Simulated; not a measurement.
**Te2Mo: the effect of functional**

Slab: Te2Mo, a slab with vacuum.

```
CELL_PARAMETERS angstrom
3.63006 0.00000 0.00000
-1.81503 3.14372 0.00000
0.00000 0.00000 17.86775
ATOMIC_POSITIONS crystal
Te 0.33333 0.66667 0.10214
Te 0.33333 0.66667 0.89786
Mo 0.00000 0.00000 0.00000
```

The cell isn't the ideal one: volume scaled by 1.06.

Alike in all runs:

| Quantity | Value |
| --- | --- |
| Program | unnamed code |
| Task | single point |
| Potentials or basis | all-electron LAPW, scalar-relativistic |
| Cutoff | 229 eV (chosen from the basis error) |
| Basis error allowed | 0.002 eV/atom |
| k mesh | 9 × 9 × 2 |
| Occupations | fermi-dirac, width 0.05 eV |
| Spin | no spin polarisation |

```csv
functional,gap on the mesh (eV),largest force (eV/Å)
LDA,0.96,1.14
PBEsol,0.96,0.92
r2SCAN,?,?
```

**Question.** What does the run with functional r2SCAN give?

**Answer.** gap on the mesh 1.03 eV; largest force 0.78 eV/Å.

Caveats: spin-orbit coupling is left out, which moves the levels of the heavy elements.

A k mesh can miss the band edges.

Wall-clock times with 3 atoms in the input: LDA single point, 36 s on 2 threads of Arm Neoverse V2; r2SCAN single point, 39 s on 2 threads of Arm Neoverse V2; PBEsol single point, 49 s on 2 threads of Arm Neoverse V1. Each time covers all that its run computed. The hosts were shared, and the program was a development build.
